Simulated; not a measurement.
What does this script print? It uses an electronic-structure code through its Python package.

Contents of `POSCAR_capd`:
```text
CaPd
1.0
   3.50568548    0.00000000    0.00000000
   0.00000000    3.50568548    0.00000000
   0.00000000    0.00000000    3.50568548
Ca Pd
1 1
Direct
   0.00000000    0.00000000    0.00000000
   0.50000000    0.50000000    0.50000000
```

`capd_pipeline.py`
```python
"""Relax CaPd, then bands and states at the relaxed cell."""

import dft as az
from ase.io import read
import numpy as np

FILLING = "fermi_dirac"
FUNCTIONAL = "PBE"
MAX_SCF = 55


def count_gap(report):
    # lowest empty less highest filled band, counting bands; zero where they overlap
    return max(report.get("gap_by_band_count_ev") or 0.0, 0.0)


def with_settings(crystal, spacing):
    return (
        crystal.calculation()
        .occupations(FILLING)
        .functional(FUNCTIONAL)
        .basis(21 * az.Ha)
        .pseudopotentials("paw")
        .scf(max_iterations=MAX_SCF)
        .kpoints(spacing=spacing)
    )

atoms = read("POSCAR_capd", format="vasp")
system = az.Crystal.from_ase(atoms)

relaxed = with_settings(system, 0.3).relax(cell=True, force_tolerance=0.02, max_steps=40).checkpoint(write="relax.run", compress=False).run(threads=1)
cell = np.asarray(relaxed.lattice.cell_ang)
print("relaxed edges (A):", np.linalg.norm(cell, axis=1).round(4), " volume:", round(abs(np.linalg.det(cell)), 3), "A^3")
for site in relaxed.lattice.sites:
    print(" ", site.symbol, np.round(site.position_frac, 4) + 0.0)

final = az.Crystal.from_checkpoint("relax.run")
done = with_settings(final, 0.22).functional("r2scan").stress().band_table().density_of_states(energy_step=0.05).run(threads=1)
r = done.report
dos = done.density_of_states()
print(f"pressure at the relaxed cell {np.trace(r['stress_gpa']) / 3:.3f} GPa, gap by band count {count_gap(r):.3f} eV")
if count_gap(r) == 0:
    print("states/eV at the Fermi level:", round(float(np.interp(dos.fermi_ev, dos.energies_ev, dos.spin_summed_g_bin_mean_per_ev)), 3))
```

```console
$ python capd_pipeline.py
relaxed edges (A): [3.546 3.546 3.546]  volume: 44.587 A^3
  Ca [0. 0. 0.]
  Pd [0.5 0.5 0.5]
DeckWarning: crystal.checkpoint: the structure is that of relax.run, a `relax` run, at its step 3: its result, under pbe at a charge of 0 e; 2 atoms read, 0 with a starting moment [...]
pressure at the relaxed cell -2.092 GPa, gap by band count 0.000 eV
states/eV at the Fermi level: 0.57
```
(Warnings from the package without file and line, shortened.)

The zero of the levels is a convention of the potentials, so an absolute Fermi energy is no work function. A gap by band count of zero or less means overlapping bands, a metal. This cell is a computed structure, which may not be the phase found in nature. Gaps and levels are Kohn-Sham values on a finite set of k-points, without spin-orbit coupling. Where the second run takes another functional or mesh than the relaxation, its pressure isn't zero; pressure is positive in compression. The computed bands are complete only to about 3.7 eV above the Fermi level; beyond that the density of states is undercounted. Wall time of the script: 11 s on 1 thread of Intel(R) Xeon(R) 6975P-C (Granite Rapids) (shared host), peak memory 0.61 GiB.

(Lines on the test bed's own set-up are left out of the output.)
